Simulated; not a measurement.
Crystal: CaFe2P2.

```
Fe Ca P
1.0
    -1.92750    1.92750    4.99250
     1.92750   -1.92750    4.99250
     1.92750    1.92750   -4.99250
Fe Ca P
2 1 2
Direct
  0.25000 0.75000 0.50000
  0.75000 0.25000 0.50000
  0.00000 0.00000 0.00000
  0.63570 0.63570 0.00000
  0.36430 0.36430 0.00000
```

Base run:

```yaml
Program: an electronic-structure code
Functional: PBE
Potentials_or_basis: built-in PAW
Cutoff: "420 eV (not typed: the program's choice for these potentials)"
k_mesh: 8 × 8 × 8
Occupations: fermi-dirac, width 0.05 eV
Spin: collinear spin, ferromagnetic start
Starting_moments: "[6.0, 6.0, 0.0, 0.0, 0.0] μB"
Fixed_moment: 12 μB
```

Its results: pressure 48.7 GPa; site moments Fe +3.64; Ca +0.63; P +0.54 μB; largest force 3.657 eV/Å.

**Question.** The run is repeated on the same cell with these changes: fixed moment from 12 μB to 3 μB; moments at the start from [6.0, 6.0, 0.0, 0.0, 0.0] to [1.5, 1.5, 0.0, 0.0, 0.0]. What comes out?

**Answer.** Pressure 0.7 GPa; site moments Fe +1.40; Ca +0.03; P -0.01 μB; largest force 0.154 eV/Å.

Caveats: the total moment is fixed, so each spin has its own Fermi level; only a ferromagnetic start was run, and an antiferromagnetic order may lie lower in energy; the thresholds are loose for stress; the pressure on the cell as given is tens of GPa (some runs); forces of over 1 eV/Å show positions far from the minimum, so gaps and moduli don't describe the material at rest (some runs).

Of two timed runs behind this (PBE single point; inputs of 5 atoms), the shorter took 13 s of wall time and the longer 14 s, on 2 threads of Arm Neoverse V2. Launch command: `dft run input.yaml --threads 2 --pin off --max-ram 5632MiB --backend cpu --events-out ev --progress --plain --runs-dir out`. The hosts were shared, and the program was a development build.
